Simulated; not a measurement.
# BP (F-43m): further runs

The runs below take BP through relaxation of cell and atoms, relaxation of the atoms, single point, with PBE+D4, LDA+D3(BJ)+ATM, LDA, HISS.

All numbers are computed with an electronic-structure code; they aren't measurements. Logs are shortened: lines on timing, memory, paths and dates and some standing lists are left out, and cuts for length are marked.

## 1. The structure

The structure is cubic, space group F-43m (No. 216). Conventional cell: a = 4.538 Å, b = 4.538 Å, c = 4.538 Å, α = 90.00°, β = 90.00°, γ = 90.00°. P (site symmetry -43m) is surrounded by 4 B at 1.97 Å. Around B (site symmetry -43m) lie 4 P at 1.97 Å.

## 2. Relaxation of cell and atoms, PBE+D4

run.py reads:

```python
import json

import ase.io
import numpy as np
import spglib
from ase.calculators.calculator import CalculationFailed, Calculator
from ase.stress import full_3x3_to_voigt_6_stress
from ase.units import GPa
from ase.optimize import FIRE
from ase.filters import FrechetCellFilter

import dft as az

class DftCalculator(Calculator):
    implemented_properties = ["energy", "free_energy", "forces", "stress", "magmom"]

    def calculate(self, atoms, properties, system_changes):
        super().calculate(atoms, properties, system_changes)
        structure = atoms.copy()
        structure.set_constraint()
        structure.set_momenta(None)
        structure.set_masses(None)
        outcome = (
            az.Crystal.from_ase(structure)
            .calculation()
            .basis(xc_grid=2)
            .kpoints(7, 7, 7)
            .functional("pbe", dispersion="d4")
            .pseudopotentials(kind="paw", core="small")
            .scf(tolerance=2e-10)
            .occupations(method="fixed")
            .forces()
            .stress()
            .run(threads=2)
        )
        if not outcome.report["converged"]:
            raise CalculationFailed("SCF not converged")
        report = outcome.report
        self.results = {
            "free_energy": report["lagrangian_ev"],
            "energy": report["lagrangian_ev"],
            "forces": np.array(report["forces_ev_ang"]),
            "stress": -GPa * full_3x3_to_voigt_6_stress(report["stress_gpa"]),
            "magmom": report["magnetization_mub"],
        }

np.set_printoptions(precision=5, suppress=True, linewidth=110)
atoms = ase.io.read("BP.cif")
cell, frac, numbers = spglib.find_primitive((atoms.cell[:], atoms.get_scaled_positions(), atoms.numbers), symprec=1e-5)
atoms = ase.Atoms(numbers, cell=cell, scaled_positions=frac, pbc=True)
atoms.calc = DftCalculator()
FIRE(FrechetCellFilter(atoms)).run(fmax=0.01, steps=30)
print(f"final energy {atoms.get_potential_energy():.6f} eV, volume {atoms.get_volume() / len(atoms):.4f} A^3/atom")
print("stress (GPa)", atoms.get_stress() / GPa)
print("cell (A)", atoms.cell[:], "scaled positions", atoms.get_scaled_positions(wrap=False), sep="\n")
```

BP.cif reads:

```cif
data_BP
_cell_length_a 4.53800000
_cell_length_b 4.53800000
_cell_length_c 4.53800000
_cell_angle_alpha 90.00000000
_cell_angle_beta 90.00000000
_cell_angle_gamma 90.00000000
_space_group_name_H-M_alt 'F-43m'
_space_group_name_Hall 'F -4 2 3'
_space_group_IT_number 216
loop_
_space_group_symop_operation_xyz
'x,y,z'
'y,-x,-z'
'-x,-y,z'
'-y,x,-z'
'x,-y,-z'
'y,x,z'
'-x,y,-z'
'-y,-x,z'
'z,x,y'
'-z,y,-x'
'z,-x,-y'
'-z,-y,x'
'-z,x,-y'
'z,y,x'
'-z,-x,y'
'z,-y,-x'
'y,z,x'
'-x,-z,y'
'-y,z,-x'
'x,-z,-y'
'-y,-z,x'
'x,z,y'
'y,-z,-x'
'-x,z,-y'
'x,y+1/2,z+1/2'
'y,-x+1/2,-z+1/2'
'-x,-y+1/2,z+1/2'
'-y,x+1/2,-z+1/2'
'x,-y+1/2,-z+1/2'
'y,x+1/2,z+1/2'
'-x,y+1/2,-z+1/2'
'-y,-x+1/2,z+1/2'
'z,x+1/2,y+1/2'
'-z,y+1/2,-x+1/2'
'z,-x+1/2,-y+1/2'
'-z,-y+1/2,x+1/2'
'-z,x+1/2,-y+1/2'
'z,y+1/2,x+1/2'
'-z,-x+1/2,y+1/2'
'z,-y+1/2,-x+1/2'
'y,z+1/2,x+1/2'
'-x,-z+1/2,y+1/2'
'-y,z+1/2,-x+1/2'
'x,-z+1/2,-y+1/2'
'-y,-z+1/2,x+1/2'
'x,z+1/2,y+1/2'
'y,-z+1/2,-x+1/2'
'-x,z+1/2,-y+1/2'
'x+1/2,y,z+1/2'
'y+1/2,-x,-z+1/2'
'-x+1/2,-y,z+1/2'
'-y+1/2,x,-z+1/2'
'x+1/2,-y,-z+1/2'
'y+1/2,x,z+1/2'
'-x+1/2,y,-z+1/2'
'-y+1/2,-x,z+1/2'
'z+1/2,x,y+1/2'
'-z+1/2,y,-x+1/2'
'z+1/2,-x,-y+1/2'
'-z+1/2,-y,x+1/2'
'-z+1/2,x,-y+1/2'
'z+1/2,y,x+1/2'
'-z+1/2,-x,y+1/2'
'z+1/2,-y,-x+1/2'
'y+1/2,z,x+1/2'
'-x+1/2,-z,y+1/2'
'-y+1/2,z,-x+1/2'
'x+1/2,-z,-y+1/2'
'-y+1/2,-z,x+1/2'
'x+1/2,z,y+1/2'
'y+1/2,-z,-x+1/2'
'-x+1/2,z,-y+1/2'
'x+1/2,y+1/2,z'
'y+1/2,-x+1/2,-z'
'-x+1/2,-y+1/2,z'
'-y+1/2,x+1/2,-z'
'x+1/2,-y+1/2,-z'
'y+1/2,x+1/2,z'
'-x+1/2,y+1/2,-z'
'-y+1/2,-x+1/2,z'
'z+1/2,x+1/2,y'
'-z+1/2,y+1/2,-x'
'z+1/2,-x+1/2,-y'
'-z+1/2,-y+1/2,x'
'-z+1/2,x+1/2,-y'
'z+1/2,y+1/2,x'
'-z+1/2,-x+1/2,y'
'z+1/2,-y+1/2,-x'
'y+1/2,z+1/2,x'
'-x+1/2,-z+1/2,y'
'-y+1/2,z+1/2,-x'
'x+1/2,-z+1/2,-y'
'-y+1/2,-z+1/2,x'
'x+1/2,z+1/2,y'
'y+1/2,-z+1/2,-x'
'-x+1/2,z+1/2,-y'
loop_
_atom_site_label
_atom_site_type_symbol
_atom_site_symmetry_multiplicity
_atom_site_Wyckoff_symbol
_atom_site_fract_x
_atom_site_fract_y
_atom_site_fract_z
_atom_site_occupancy
P1 P 4 c 0.2500000000 0.2500000000 0.2500000000 1
B1 B 4 a 0.0000000000 0.0000000000 0.0000000000 1
```

Potentials or basis: built-in PAW small core.

Launch:

```sh
$ python run.py
```

Log:

```text
DeckWarning: basis.ecutwfc = 420 eV, auto-derived from the records' recommended cutoffs: set by P (normal level)
PlacementWarning: RAYON_NUM_THREADS=2 ignored (pool sized by the plan → 2); use plan(threads=…)
      Step          Energy          fmax
FIRE:    0     -913.147855        0.264930
FIRE:    1     -913.149799        0.218430
FIRE:    2     -913.152380        0.132650
FIRE:    3     -913.153841        0.021579
FIRE:    4     -913.153063        0.095377
FIRE:    5     -913.153122        0.090962
FIRE:    6     -913.153277        0.082360
FIRE:    7     -913.153427        0.069966
FIRE:    8     -913.153560        0.054362
FIRE:    9     -913.153693        0.036334
FIRE:   10     -913.153858        0.016670
FIRE:   11     -913.153866        0.003688
final energy -913.153866 eV, volume 11.4282 A^3/atom
stress (GPa) [ 0.0517  0.0517  0.0517 -0.      0.      0.    ]
cell (A)
[[ 0.       2.25247  2.25247]
 [ 2.25247 -0.       2.25247]
 [ 2.25247  2.25247  0.     ]]
scaled positions
[[ 0.25  0.25  0.25]
 [-0.    0.    0.  ]]
```

engine_input.yaml:

```text
crystal:
  lattice:
    - [0.0, 2.269, 2.269]
    - [2.269, 0.0, 2.269]
    - [2.269, 2.269, 0.0]
  atoms:
    - { symbol: P, position: [0.25, 0.25, 0.25] }
    - { symbol: B, position: [0.0, 0.0, 0.0] }
basis:
  xc_grid: 2
kpoints:
  mp_grid:
    grid: [7, 7, 7]
hamiltonian:
  xc: pbe
  dispersion: d4
  pseudopotentials:
    kind: paw
    core: small
scf:
  convergence:
    dr2_threshold: 2.0e-10
  occupations:
    method: fixed
output:
  forces: true
  stress: true
```

It took 8.2 s on 2 threads of Arm Neoverse V1, shared host; peak memory 0.32 GiB.

What came out:

- Free energy: -913.1539 eV
- Relaxed volume: 11.43 Å³/atom
- Relaxed cell: a = 3.185 Å, b = 3.185 Å, c = 3.185 Å, α = 60.00°, β = 60.00°, γ = 60.00°
- Space group after relaxing (to 0.05 Å): F-43m (No. 216)
- Energy gained by relaxing: 3.0 meV/atom
- Ionic steps: 12
- Pressure after relaxing: -0.1 GPa
- Band gap on the k mesh: 1.21 eV

Step by step:
```
step  energy change (eV)  largest force (eV/Å)  pressure (GPa)  volume (Å³)
   1              0.0000                0.0000           -3.63        23.36
   2             -0.0019                0.0000           -3.01        23.27
   3             -0.0045                0.0000           -1.84        23.10
   4             -0.0060                0.0000           -0.30        22.89
   5             -0.0052                0.0000            1.35        22.67
   6             -0.0053                0.0000            1.29        22.68
   7             -0.0054                0.0000            1.16        22.70
   8             -0.0056                0.0000            0.99        22.72
   9             -0.0057                0.0000            0.77        22.75
  10             -0.0058                0.0000            0.51        22.78
  11             -0.0060                0.0000            0.23        22.82
  12             -0.0060                0.0000           -0.05        22.86
```

Final structure:
```
CELL_PARAMETERS angstrom
0.00000 2.25247 2.25247
2.25247 0.00000 2.25247
2.25247 2.25247 0.00000
ATOMIC_POSITIONS crystal
P 0.25000 0.25000 0.25000
B 0.00000 0.00000 0.00000
```

Caveat: odd divisions of the mesh miss points on the zone boundary, where band edges often lie, so the gap on the mesh can be too wide.

## 3. Relaxation of cell and atoms, LDA+D3(BJ)+ATM

run.py reads:

```python
import json

import ase.io
import numpy as np
import spglib

import dft as az

atoms = ase.io.read("BP.cif")
cell, frac, numbers = spglib.find_primitive((atoms.cell[:], atoms.get_scaled_positions(), atoms.numbers), symprec=1e-5)
atoms = ase.Atoms(numbers, cell=cell, scaled_positions=frac, pbc=True)

calculation = (
    az.Crystal.from_ase(atoms)
    .calculation()
    .basis(density_ratio=8)
    .kpoints(10, 10, 10)
    .functional("lda", dispersion="d3bjatm")
    .pseudopotentials(kind="paw")
    .occupations(method="cold", width=0.05)
    .relax(force_tolerance=0.01, max_steps=40, cell=True, stress_tolerance=0.05)
    .density()
    .potential()
    .output_files(volumetric_format="npy")
    .electron_localization_function()
    .forces()
    .stress()
)
outcome = calculation.run(threads=2, events_out="events.jsonl")

report = outcome.report
for line in open("events.jsonl"):
    event = json.loads(line)
    if event["event"] == "scf_iter":
        d = event["data"]
        print(f"SCF {d['iter']:3d}  HF = {d['harris_foulkes_ev']:.6f} eV  dr2 = {d['dr2_ev']:.2e} eV")
    elif event["event"] in ("relax_step", "md_step"):
        d = event["data"]
        print(f"{event['event']} {d['step']:3d}  E = {d['lagrangian_ev']:.6f} eV")
np.set_printoptions(precision=5, suppress=True, linewidth=110)
print("converged:", report["converged"], "after", report["n_iterations"], "iterations")
print(f"free energy {report['free_energy_ev']:.6f} eV, Fermi level {report['fermi_energy_ev']:.4f} eV")
for key in ("band_edges_ev", "magnetization_mub", "site_moments_mub", "site_moments_nc_mub", "forces_ev_ang",
                "stress_gpa", "kpoints_frac", "eigenvalues_ev"):
    if report.get(key) is not None:
        print(key, np.array(report[key]), sep="\n")
```

BP.cif is that of step 2.

Potentials or basis: built-in PAW.

Launch:

```sh
$ python run.py
```

Log:

```text
DeckWarning: basis.ecutwfc = 420 eV, auto-derived from the records' recommended cutoffs: set by P (normal level)
DeckWarning: the engine holds no damping parameters fitted to this dispersion correction and functional, so the run takes those fitted to pbe (hamiltonian.dispersion, under Limitations)
PlacementWarning: RAYON_NUM_THREADS=2 ignored (pool sized by the plan → 2); use plan(threads=…)
SCF   1  HF = -877.232609 eV  dr2 = 5.44e-03 eV
SCF   2  HF = -877.231650 eV  dr2 = 8.88e-04 eV
SCF   3  HF = -877.231441 eV  dr2 = 1.31e-04 eV
SCF   4  HF = -877.231423 eV  dr2 = 1.22e-05 eV
SCF   5  HF = -877.231421 eV  dr2 = 3.45e-07 eV
SCF   6  HF = -877.231421 eV  dr2 = 1.18e-09 eV
relax_step   1  E = -877.231421 eV
SCF   1  HF = -877.265403 eV  dr2 = 9.57e-03 eV
SCF   2  HF = -877.262025 eV  dr2 = 4.49e-04 eV
SCF   3  HF = -877.261853 eV  dr2 = 4.19e-05 eV
SCF   4  HF = -877.261839 eV  dr2 = 8.04e-07 eV
SCF   5  HF = -877.261839 eV  dr2 = 5.58e-10 eV
relax_step   2  E = -877.261839 eV
SCF   1  HF = -877.272241 eV  dr2 = 7.00e-03 eV
SCF   2  HF = -877.269750 eV  dr2 = 3.10e-04 eV
SCF   3  HF = -877.269628 eV  dr2 = 2.95e-05 eV
[... 86 lines left out ...]
 [-5.32611  6.07392  8.93104  8.93104 14.04866 14.43841 14.43841 19.4091 ]
 [-4.42599  3.62545  8.42807  8.42807 14.02505 14.73263 14.73263 20.00425]
 [-3.28907  1.50392  8.11065  8.11065 13.94779 14.6178  14.6178  20.00868]
 [-2.53049  0.40968  8.00368  8.00368 13.91486 14.52537 14.52537 19.93403]
 [-5.82106  8.92809  8.92809  9.06644 12.81017 14.44172 14.44172 18.16959]
 [-5.3861   6.92033  8.27217  8.80818 12.971   15.13191 15.37076 17.68316]
 [-4.59713  4.51057  7.79556  8.21152 13.46902 15.30742 15.80728 17.73555]
[... 22 lines left out ...]
 [-4.8341   5.93657  6.74556  8.48162 13.11683 15.70355 16.40363 16.74228]
 [-3.94456  3.9058   6.08586  7.8706  13.69196 15.49088 16.86852 17.2277 ]
 [-2.82496  1.89139  5.90118  7.28392 13.85698 15.10416 17.22069 18.59445]
 [-2.08327  0.83635  5.87964  7.03605 13.86655 14.93191 17.2333  20.23492]
 [-3.63681  4.36391  5.67034  6.73197 12.44856 14.53927 17.46942 18.84865]
 [-2.5945   2.76808  4.92979  6.16939 13.02763 15.34077 17.15588 19.53675]
 [-1.626    1.44148  4.42136  6.07621 13.31134 16.30345 17.90721 19.56974]
 [-1.90844  1.82758  4.11496  6.47018 13.75832 16.01019 18.50782 19.49644]
 [-2.98641  3.23251  4.40864  7.1627  14.25151 15.43099 17.10069 18.65071]
 [-2.07584  2.56931  5.02842  5.41681 12.11173 13.12155 19.41338 21.1082 ]
 [-1.12941  1.70795  3.88427  5.31526 12.64485 14.70955 18.94895 20.98569]
 [-1.05515  1.71318  3.19294  5.73851 13.10073 17.07479 18.35967 19.1837 ]
 [-0.85287  1.21208  4.89123  4.91758 12.10735 12.54413 20.95106 21.73633]
 [-1.58578  2.21425  3.86767  5.274   14.3598  15.5126  16.83948 20.63416]
 [-0.96055  1.68017  3.6096   4.87476 14.62388 16.15762 17.77842 18.42622]
 [-0.66331  1.57299  3.97523  4.13013 14.35688 15.26946 18.32345 18.72983]]
```

v_z.tsv:

```text
# z_ang	v_es[eV]	v_tot[eV]
# format = dft-planar-average/11
# xc	lda
# density_cutoff_ev	3360
# datasets	P=:simpson_from_first_knot:soft:shift=-1724147	B=:simpson_from_first_knot:soft:shift=-760788
# lattice	0.000000000	2.227812087	2.227812087
# lattice	2.227812087	0.000000000	2.227812087
# lattice	2.227812087	2.227812087	0.000000000
# sites	2
# site	15	1.113906044	1.113906044	1.113906044
# site	5	0.000000000	0.000000000	-0.000000000
0.000000	-2.390087e0	-1.491052e1
0.105020	-3.917850e0	-1.674146e1
0.210040	-5.174146e0	-1.823257e1
0.315060	-6.040132e0	-1.926627e1
0.420080	-6.454964e0	-1.978071e1
0.525100	-6.439947e0	-1.978934e1
[... 22 lines left out ...]
2.940562	9.944260e-1	-1.074558e1
3.045582	-7.209673e-1	-1.287458e1
```

Run time: 7.4 s. Hardware: 2 threads of Arm Neoverse V1, shared host; peak memory 0.35 GiB.

Results:

```
Free energy                            : -877.2686 eV
Relaxed volume                         : 11.06 Å³/atom
Relaxed cell                           : a = 3.151 Å, b = 3.151 Å, c = 3.151 Å, α = 60.00°, β = 60.00°, γ = 60.00°
Space group after relaxing (to 0.05 Å) : F-43m (No. 216)
Energy gained by relaxing              : 18.6 meV/atom
Ionic steps                            : 7
Pressure after relaxing                : 0.0 GPa
Band gap on the k mesh                 : 1.12 eV, indirect (least direct gap 3.47 eV)
```

The path:
```
step  energy change (eV)  largest force (eV/Å)  volume (Å³)
   1              0.0000                0.0000        23.36
   2             -0.0304                0.0000        22.66
   3             -0.0382                0.0000        22.08
   4             -0.0382                0.0000        22.12
   5             -0.0371                0.0000        22.12
   6             -0.0372                0.0000        22.11
   7             -0.0371                0.0000        22.11
```

Final structure:
```
P B
1.0
     0.00000    2.22781    2.22781
     2.22781    0.00000    2.22781
     2.22781    2.22781    0.00000
P B
1 1
Cartesian
  1.1139 1.1139 1.1139
  0.0000 0.0000 0.0000
```

Caveat: the dispersion damping was fitted for another functional or another form of the correction. Zero-point motion and thermal expansion aren't in these numbers.

## 4. Relaxation of the atoms, LDA, collinear spin, ferromagnetic start (atoms moved at random, drawn with an rms of 0.1 Å)

run.py reads:

```python
import json

import ase.io
import numpy as np

import dft as az

atoms = ase.io.read("BP.cif")
atoms.info.pop("occupancy", None)
atoms.set_initial_magnetic_moments([0.5, 0.0])

calculation = (
    az.Crystal.from_ase(atoms)
    .calculation()
    .kpoints(8, 8, 8)
    .functional("lda")
    .pseudopotentials(kind="paw", core="large")
    .spin("collinear")
    .occupations(method="methfessel_paxton", width=0.05)
    .relax(force_tolerance=0.01, max_steps=40)
    .forces()
    .stress()
)
outcome = calculation.run(threads=2, events_out="events.jsonl")

report = outcome.report
for line in open("events.jsonl"):
    event = json.loads(line)
    if event["event"] == "scf_iter":
        d = event["data"]
        print(f"SCF {d['iter']:3d}  HF = {d['harris_foulkes_ev']:.6f} eV  dr2 = {d['dr2_ev']:.2e} eV")
    elif event["event"] in ("relax_step", "md_step"):
        d = event["data"]
        print(f"{event['event']} {d['step']:3d}  E = {d['lagrangian_ev']:.6f} eV")
np.set_printoptions(precision=5, suppress=True, linewidth=110)
print("converged:", report["converged"], "after", report["n_iterations"], "iterations")
print(f"free energy {report['free_energy_ev']:.6f} eV, Fermi level {report['fermi_energy_ev']:.4f} eV")
for key in ("band_edges_ev", "magnetization_mub", "site_moments_mub", "site_moments_nc_mub", "forces_ev_ang",
                "stress_gpa"):
    if report.get(key) is not None:
        print(key, np.array(report[key]), sep="\n")
```

BP.cif reads:

```cif
data_BP
_cell_length_a 3.20885057
_cell_length_b 3.20885057
_cell_length_c 3.20885057
_cell_angle_alpha 60.00000000
_cell_angle_beta 60.00000000
_cell_angle_gamma 60.00000000
_space_group_name_H-M_alt 'P1'
_space_group_name_Hall 'P 1'
_space_group_IT_number 1
loop_
_space_group_symop_operation_xyz
'x,y,z'
loop_
_atom_site_label
_atom_site_type_symbol
_atom_site_symmetry_multiplicity
_atom_site_Wyckoff_symbol
_atom_site_fract_x
_atom_site_fract_y
_atom_site_fract_z
_atom_site_occupancy
P1 P 1 a 0.7460070000 0.7649360000 0.7478420000 1
B1 B 1 a -0.0053920000 -0.0151000000 0.0509460000 1
```

Potentials or basis: built-in PAW large core.

Launch:

```sh
$ python run.py
```

Run time: 28 s. Hardware: 2 threads of Arm Neoverse V1, shared host; peak memory 0.51 GiB.

Results (log left out):

```yaml
Free_energy: -876.6236 eV
Energy_gained_by_relaxing: 112.9 meV/atom
Ionic_steps: 5
Pressure_after_relaxing: -5.2 GPa
Band_gap_on_the_k_mesh: 1.22 eV
Net_moment: 0.00 μB per cell
Absolute_moment: 0.00 μB per cell
```

Step by step:
| step | energy change (eV) | largest force (eV/Å) |
| --- | --- | --- |
| 1 | 0.0000 | 3.2695 |
| 2 | -0.1577 | 1.7162 |
| 3 | -0.2258 | 0.0103 |
| 4 | -0.2258 | 0.0104 |
| 5 | -0.2258 | 0.0000 |

Final structure:
```xyz
2
Lattice="3.2089 0.0000 0.0000 1.6044 2.7789 0.0000 1.6044 0.9263 2.6200" Properties=species:S:1:pos:R:3 pbc="T T T"
P     4.8372    2.8013    2.0289
B     4.8372    2.8013    0.0639
```

Caveat: the starting moments weren't kept; the thresholds are loose for stress.

(Part 1 of 2 ends here.)
